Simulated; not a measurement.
MgSe: energy along a strain

MgSe, Fm-3m, a = 5.451 Å (as given, not relaxed at this level: 2.0 GPa). The program: PBE, PAW, 420 eV, Γ-centred 8×8×8 mesh on 2 atoms, Gaussian smearing 0.05 eV; no spin polarisation. Cell vectors (Å): 0.000 2.725 2.725; 2.725 0.000 2.725; 2.725 2.725 0.000. The cell is strained by x per cent times the pattern (0 0 0 0 0 1) in the order xx yy zz yz xz xy (engineering shears), with fractional coordinates held. y is the free energy over the start, V0 = 20.246 Å³/atom. Symmetry makes y even in x. Points with a strain past 8.5 % were computed too (2) and aren't used here.

```tsv
x (%)	y (meV/atom)
-5.00	7.12
0.00	0.00
1.25	0.44
2.50	1.78
3.75	4.00
6.25	11.15
7.50	?
```

Fit y = c2 x² + c4 x⁴ to the other rows, get the stiffness along the pattern, and predict the missing energy.

Least squares on the rows shown. y = 0.28389 x² + 3.9193×10⁻⁵ x⁴. The clamped-ion stiffness p·C·p = 2 × 2.839 eV × 160.2 / 20.246 Å³ = 45 GPa, which is C66 in these axes (C44 of the cubic crystal) (second derivative at the start, which stands under stress). At x = 7.50 the fit asked for gives 16.09 meV/atom. The run gave 16.10 meV/atom, so the fit is 0.01 meV/atom too low, a small miss on the scale of the series.

Cost: 9 of the runs behind this (PBE single point; inputs of 2 atoms) needed 1.3 to 4.8 s of wall time each (median 3.3 s), on one thread of Arm Neoverse V1. Launch command: `dft run input.yaml --threads 1 --pin off --max-ram 2560MiB --backend cpu --events-out ev --progress --plain --runs-dir out`. The hosts were shared, and the program was a development build.
